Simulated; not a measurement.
# Ta2CN (P4/mmm): further runs, part 2 of 2

### Step 4. Single point, LDA, 10.59 Å³/atom (volume scaled by 0.96)

The input, input.yaml:

```yaml
crystal:
  lattice:
    - [3.1042379082, 0.0, 0.0]
    - [0.0, 3.1042379082, 0.0]
    - [0.0, 0.0, 4.3974534255]
  atoms:
    - { symbol: Ta, position: [0.5, 0.5, 0.5] }
    - { symbol: Ta, position: [0.0, 0.0, 0.0] }
    - { symbol: "N", position: [0.5, 0.5, 0.0] }
    - { symbol: C, position: [0.0, 0.0, 0.5] }
hamiltonian:
  xc: lda
  pseudopotentials: { kind: paw }
kpoints:
  mp_grid: { grid: [8, 8, 6] }
scf:
  occupations: { method: fermi_dirac, width: 0.05 }
output:
  forces: true
  stress: true
  eigenvalues: true
```

Launch:

```bash
$ dft run input.yaml --threads 2 --pin off --max-ram 5632MiB --backend cpu --events-out ev --progress --plain --runs-dir out
```

Wall time 1.6 s (2 threads of Intel Xeon Platinum 8375C at 2.90GHz (Ice Lake), shared host); peak memory 0.41 GiB.

It converged, with:

```
Free energy            : -19985.7800 eV
Pressure               : -3.0 GPa
Band gap on the k mesh : none (metal or under the smearing width)
```

Caveat: the pressure holds a Pulay correction of +0.5 GPa for the finite cutoff; the PAW data sets come from PBE, with cores solved anew for the run's functional, which leaves a small shift of forces and pressure.

### Step 5. Single point, LDA, 10.81 Å³/atom (volume scaled by 0.98)

input.yaml, as its differences from that of step 4:

```diff
@@ -2,5 +2,5 @@
   lattice:
-    - [3.1042379082, 0.0, 0.0]
-    - [0.0, 3.1042379082, 0.0]
-    - [0.0, 0.0, 4.3974534255]
+    - [3.125647122, 0.0, 0.0]
+    - [0.0, 3.125647122, 0.0]
+    - [0.0, 0.0, 4.4277816489]
   atoms:
```

Launch:

```bash
$ dft run input.yaml --threads 2 --pin off --max-ram 5632MiB --backend cpu --events-out ev --progress --plain --runs-dir out
```

Run time: 2 s. Hardware: 2 threads of Intel Xeon Platinum 8375C at 2.90GHz (Ice Lake), shared host; peak memory 0.41 GiB.

The run converged. Its results:

| Item | Value |
| --- | --- |
| Free energy | -19985.7437 eV |
| Pressure | -10.0 GPa |
| Band gap on the k mesh | none (metal or under the smearing width) |

Caveat: the pressure holds a Pulay correction of +0.5 GPa for the finite cutoff; the PAW data sets come from PBE, with cores solved anew for the run's functional, which leaves a small shift of forces and pressure.

### Step 6. Single point, LDA, 11.04 Å³/atom

input.yaml, as its differences from that of step 5:

```diff
@@ -2,5 +2,5 @@
   lattice:
-    - [3.125647122, 0.0, 0.0]
-    - [0.0, 3.125647122, 0.0]
-    - [0.0, 0.0, 4.4277816489]
+    - [3.146767, 0.0, 0.0]
+    - [0.0, 3.146767, 0.0]
+    - [0.0, 0.0, 4.4577]
   atoms:
```

Potentials or basis: built-in PAW.

Launch:

```bash
$ dft run input.yaml --threads 2 --pin off --max-ram 5632MiB --backend cpu --events-out ev --progress --plain --runs-dir out
```

Wall time 1.9 s (2 threads of Intel Xeon Platinum 8375C at 2.90GHz (Ice Lake), shared host); peak memory 0.41 GiB.

The run converged. Its results:

- Free energy: -19985.6709 eV
- Pressure: -16.3 GPa
- Band gap on the k mesh: none (metal or under the smearing width)

Caveat: the pressure holds a Pulay correction of +0.5 GPa for the finite cutoff; the PAW data sets come from PBE, with cores solved anew for the run's functional, which leaves a small shift of forces and pressure.

### Step 7. Single point, LDA, 11.26 Å³/atom (volume scaled by 1.02)

input.yaml, as its differences from that of step 6:

```diff
@@ -2,5 +2,5 @@
   lattice:
-    - [3.146767, 0.0, 0.0]
-    - [0.0, 3.146767, 0.0]
-    - [0.0, 0.0, 4.4577]
+    - [3.1676071239, 0.0, 0.0]
+    - [0.0, 3.1676071239, 0.0]
+    - [0.0, 0.0, 4.4872220524]
   atoms:
```

Launch:

```bash
$ dft run input.yaml --threads 2 --pin off --max-ram 5632MiB --backend cpu --events-out ev --progress --plain --runs-dir out
```

It took 1.9 s on 2 threads of Intel Xeon Platinum 8375C at 2.90GHz (Ice Lake), shared host; peak memory 0.42 GiB.

The run converged. Its results:

```
Free energy            : -19985.5656 eV
Pressure               : -21.9 GPa
Band gap on the k mesh : none (metal or under the smearing width)
```

Caveat: the pressure holds a Pulay correction of +0.5 GPa for the finite cutoff; the PAW data sets come from PBE, with cores solved anew for the run's functional, which leaves a small shift of forces and pressure.

### Step 8. Single point, LDA, 11.48 Å³/atom (volume scaled by 1.04)

input.yaml, as its differences from that of step 7:

```diff
@@ -2,5 +2,5 @@
   lattice:
-    - [3.1676071239, 0.0, 0.0]
-    - [0.0, 3.1676071239, 0.0]
-    - [0.0, 0.0, 4.4872220524]
+    - [3.1881765777, 0.0, 0.0]
+    - [0.0, 3.1881765777, 0.0]
+    - [0.0, 0.0, 4.5163606744]
   atoms:
@@ -21 +21,5 @@
   eigenvalues: true
+  write_density: true
+  write_potential: true
+  elf: true
+  volumetric_format: npy
```

Launch:

```bash
$ dft run input.yaml --threads 2 --pin off --max-ram 5632MiB --backend cpu --events-out ev --progress --plain --runs-dir out
```

Wall time 2.1 s (2 threads of Intel Xeon Platinum 8375C at 2.90GHz (Ice Lake), shared host); peak memory 0.42 GiB.

The run converged. Its results:

* Free energy: -19985.4312 eV
* Pressure: -26.9 GPa
* Band gap on the k mesh: none (metal or under the smearing width)

Caveat: the pressure holds a Pulay correction of +0.4 GPa for the finite cutoff; the PAW data sets come from PBE, with cores solved anew for the run's functional, which leaves a small shift of forces and pressure.

### Step 9. Single point, LDA, 11.70 Å³/atom (volume scaled by 1.06)

input.yaml, as its differences from that of step 8:

```diff
@@ -2,5 +2,5 @@
   lattice:
-    - [3.1881765777, 0.0, 0.0]
-    - [0.0, 3.1881765777, 0.0]
-    - [0.0, 0.0, 4.5163606744]
+    - [3.2084839824, 0.0, 0.0]
+    - [0.0, 3.2084839824, 0.0]
+    - [0.0, 0.0, 4.5451280785]
   atoms:
@@ -21,5 +21 @@
   eigenvalues: true
-  write_density: true
-  write_potential: true
-  elf: true
-  volumetric_format: npy
```

Potentials or basis: built-in PAW.

Launch:

```bash
$ dft run input.yaml --threads 2 --pin off --max-ram 5632MiB --backend cpu --events-out ev --progress --plain --runs-dir out
```

It took 1.8 s on 2 threads of Intel Xeon Platinum 8375C at 2.90GHz (Ice Lake), shared host; peak memory 0.41 GiB.

Results (log left out):

```yaml
Free_energy: -19985.2706 eV
Pressure: -31.3 GPa
Band_gap_on_the_k_mesh: none (metal or under the smearing width)
```

Caveat: the pressure holds a Pulay correction of +0.4 GPa for the finite cutoff; the PAW data sets come from PBE, with cores solved anew for the run's functional, which leaves a small shift of forces and pressure.

### Step 10. Equation of state, LDA

This step only gathers the single runs of the series.

What came out:

| Quantity | Value |
| --- | --- |
| Equilibrium volume | 10.51 Å³/atom |
| Bulk modulus at fixed shape and positions | 368 GPa |
| Pressure derivative of the bulk modulus | 4.3 |

Energy against volume, from the lowest point:
```
volume (Å³/atom)  energy (meV/atom)
          10.373               1.11
          10.594               0.00
          10.814               9.08
          11.035              27.27
          11.256              53.59
          11.477              87.20
          11.697             127.34
```

Caveat: the cell was scaled at fixed shape and fractional positions, which overstates the stiffness of a crystal with free parameters, most of all of layers and chains. The run has no spin-orbit coupling, so splittings on Ta are missing.

### Step 11. Band structure, r2SCAN

The input, input.yaml:

```yaml
crystal:
  lattice:
    - [3.146767, 0.0, 0.0]
    - [0.0, 3.146767, 0.0]
    - [0.0, 0.0, 4.4577]
  atoms:
    - { symbol: Ta, position: [0.5, 0.5, 0.5] }
    - { symbol: Ta, position: [0.0, 0.0, 0.0] }
    - { symbol: "N", position: [0.5, 0.5, 0.0] }
    - { symbol: C, position: [0.0, 0.0, 0.5] }
hamiltonian:
  xc: r2scan
  pseudopotentials: { kind: paw }
kpoints:
  mp_grid: { grid: [8, 8, 6] }
  band_path:
    path:
      - [[0.0, 0.0, 0.0], [0.0, 0.5, 0.0], [0.5, 0.5, 0.0], [0.0, 0.0, 0.0], [0.0, 0.0, 0.5], [0.0, 0.5, 0.5], [0.5, 0.5, 0.5], [0.0, 0.0, 0.5]]
      - [[0.0, 0.5, 0.0], [0.0, 0.5, 0.5]]
      - [[0.5, 0.5, 0.0], [0.5, 0.5, 0.5]]
    npoints: 14
scf:
  occupations: { method: fermi_dirac, width: 0.05 }
  n_extra_bands: 10
output:
  forces: true
  stress: true
  eigenvalues: true
  fatbands: false
  write_density: true
  write_potential: true
  elf: true
  volumetric_format: npy
```

Launch:

```bash
$ dft run input.yaml --threads 2 --pin off --max-ram 5632MiB --backend cpu --events-out ev --progress --plain --runs-dir out
```

It took 6.2 s on 2 threads of Intel Xeon Platinum 8375C at 2.90GHz (Ice Lake), shared host; peak memory 0.54 GiB.

It converged, with:

- Free energy: -20528.5274 eV
- Pressure: -5.6 GPa
- Band gap on the k mesh: none (metal or under the smearing width)

Stress tensor (GPa, compression positive):
```
-5.32  0.00  0.00
 0.00 -5.32  0.00
 0.00  0.00 -6.00
```

Levels at the corners of the path, in eV from the Fermi level:
| point | band 14 | band 15 | band 16 | band 17 | band 18 | band 19 | band 20 | band 21 | band 22 | band 23 |
| --- | --- | --- | --- | --- | --- | --- | --- | --- | --- | --- |
| Γ | -4.46 | -2.25 | -1.81 | -1.79 | -1.79 | -1.48 | -1.48 | 0.31 | 0.32 | 2.30 |
| X | -6.67 | -5.65 | -5.48 | 0.62 | 0.77 | 0.81 | 1.93 | 2.50 | 2.80 | 3.44 |
| M | -5.08 | -4.78 | -3.25 | -3.25 | -2.29 | 2.28 | 2.34 | 3.50 | 3.69 | 3.69 |
| Γ | -4.46 | -2.25 | -1.81 | -1.79 | -1.79 | -1.48 | -1.48 | 0.31 | 0.32 | 2.30 |
| Z | -4.97 | -3.83 | -3.65 | -2.96 | -2.96 | 1.19 | 1.24 | 1.87 | 1.87 | 2.56 |
| R | -6.98 | -6.60 | -6.14 | 2.00 | 2.16 | 2.17 | 2.29 | 2.79 | 3.18 | 4.11 |
| A | -5.94 | -5.65 | -5.65 | 0.03 | 0.03 | 1.27 | 1.27 | 3.51 | 3.93 | 4.05 |
| Z | -4.97 | -3.83 | -3.65 | -2.96 | -2.96 | 1.19 | 1.24 | 1.87 | 1.87 | 2.56 |
| X | -6.67 | -5.65 | -5.48 | 0.62 | 0.77 | 0.81 | 1.93 | 2.50 | 2.80 | 3.44 |
| R | -6.98 | -6.60 | -6.14 | 2.00 | 2.16 | 2.17 | 2.29 | 2.79 | 3.18 | 4.11 |
| M | -5.08 | -4.78 | -3.25 | -3.25 | -2.29 | 2.28 | 2.34 | 3.50 | 3.69 | 3.69 |
| A | -5.94 | -5.65 | -5.65 | 0.03 | 0.03 | 1.27 | 1.27 | 3.51 | 3.93 | 4.05 |

Caveat: spin-orbit coupling is left out, which moves the levels of the heavy elements; the PAW data sets come from PBE, with cores solved anew for the run's functional, which leaves a small shift of forces and pressure.

### Step 12. The runs side by side

| task | level | cutoff (eV) | points for each segment of the path | gap on the mesh (eV) | pressure (GPa) |
| --- | --- | --- | --- | --- | --- |
| band structure | LDA | 420 | 14 | none | -16.3 |
| equation of state | LDA | 420 | - | - | - |
| band structure | r2SCAN | 500 | 14 | none | -5.6 |

Alike in all rows: potentials or basis built-in PAW; no spin polarisation; cell as given; k mesh 8 × 8 × 6; smearing fermi-dirac 0.05 eV.

Caveats: spin-orbit coupling is left out, which moves the levels of the heavy elements (some runs); the PAW data sets come from PBE, with cores solved anew for the run's functional, which leaves a small shift of forces and pressure (some runs); the cell was scaled at fixed shape and fractional positions, which overstates the stiffness of a crystal with free parameters, most of all of layers and chains (some runs).

Absolute energies hang on the potentials; compare differences alone.
